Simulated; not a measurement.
MgRh: hydrostatic pressure series

Method: DFT PBEsol, scalar-relativistic, plane waves, PAW. Settings: 420 eV cutoff, 14×14×14 k-mesh, Gaussian smearing of 0.10 eV, no spin polarisation.

Reference structure (relaxed):

```
CELL_PARAMETERS angstrom
3.08265 0.00000 0.00000
0.00000 3.08265 0.00000
0.00000 0.00000 3.08265
ATOMIC_POSITIONS crystal
Mg 0.00000 0.00000 0.00000
Rh 0.50000 0.50000 0.50000
```

Cell and atoms are relaxed at each pressure within the symmetry of the start, at zero temperature, so transitions that lower the symmetry aren't seen. The k-mesh given is that at zero pressure and may differ at others. a, b and c are the lengths of the cell vectors above.

| P (GPa) | V (Å³/atom) | V/V0 | a (Å) | b (Å) | c (Å) |
| --- | --- | --- | --- | --- | --- |
| -3 | 15.01 | 1.025 | 3.108 | 3.108 | 3.108 |
| 0 | 14.65 | 1.000 | 3.083 | 3.083 | 3.083 |
| 3 | 14.32 | 0.978 | 3.060 | 3.060 | 3.060 |
| 8 | 13.86 | 0.946 | 3.026 | 3.026 | 3.026 |
| 15 | 13.32 | 0.909 | 2.987 | 2.987 | 2.987 |
| 30 | 12.44 | 0.849 | 2.919 | 2.919 | 2.919 |
| 60 | 11.27 | 0.770 | 2.825 | 2.825 | 2.825 |

Task: What bulk modulus and pressure derivative fit these points?

Result: A third-order Birch–Murnaghan fit gives B0 = 128 GPa and B0' = 4.4.

Time and hardware: 7 of the runs behind this (inputs of 2 atoms) took 7.5 to 16 s of wall time each (median 9.4 s), on one thread of Arm Neoverse V1 or Arm Neoverse V2. Among them: PBEsol cell relaxation, 16 s. The hosts were shared, and the program was a development build.
